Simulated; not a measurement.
# Structures of CaPd$_{2}$: which is lowest?

Plane-wave DFT with scalar-relativistic PAW potentials, cutoff 420 eV, Γ-centred meshes chosen by cell and gap, Gaussian smearing with energies taken to zero width. Every cell was relaxed (cell and atoms) in a run of its own, within the symmetry of its start. Functional: PBE.

Relaxed structures (starts from databases or built by putting these elements on another compound's sites):
A. I4/mcm, 6 atoms in the computed cell, a = 5.286 Å, c = 9.094 Å; sites (symmetry × multiplicity) Ca 422 × 4, Pd m.2m × 8; start: built
B. I4/mmm, 3 atoms in the computed cell, a = 3.823 Å, c = 9.173 Å; sites (symmetry × multiplicity) Ca 4/mmm × 2, Pd -4m2 × 4; start: built
C. Fd-3m, 6 atoms in the computed cell, a = 7.740 Å; sites (symmetry × multiplicity) Ca -43m × 8, Pd .-3m × 16; start: database

Rank them by energy. Could pressure change the order?

| structure | group | E − E(lowest) (meV/atom) | V (Å³/atom) | gap on mesh (eV) |
| --- | --- | --- | --- | --- |
| C | Fd-3m | 0.0 | 19.32 | 0.00 |
| A | I4/mcm | 154 | 21.17 | 0.00 |
| B | I4/mmm | 307 | 22.35 | 0.00 |

C is lowest, 154 meV/atom under A. The lowest is also the densest of these, so pressure wouldn't bring one of the others in at first order. Other structures may lie lower than all of these, and vibrations aren't counted.

Cost: 3 timed runs behind this (PBE cell relaxation; inputs of 3 to 6 atoms) needed 56 s to 2.7 min of wall time each, on one thread of Arm Neoverse V1 (where recorded). Launch command of the longest: `dft run input.yaml --threads 1 --pin off --max-ram 2560MiB --backend cpu --events-out ev --progress --plain --runs-dir out`. Some hosts were shared, so the times are rough. The program was a development build.
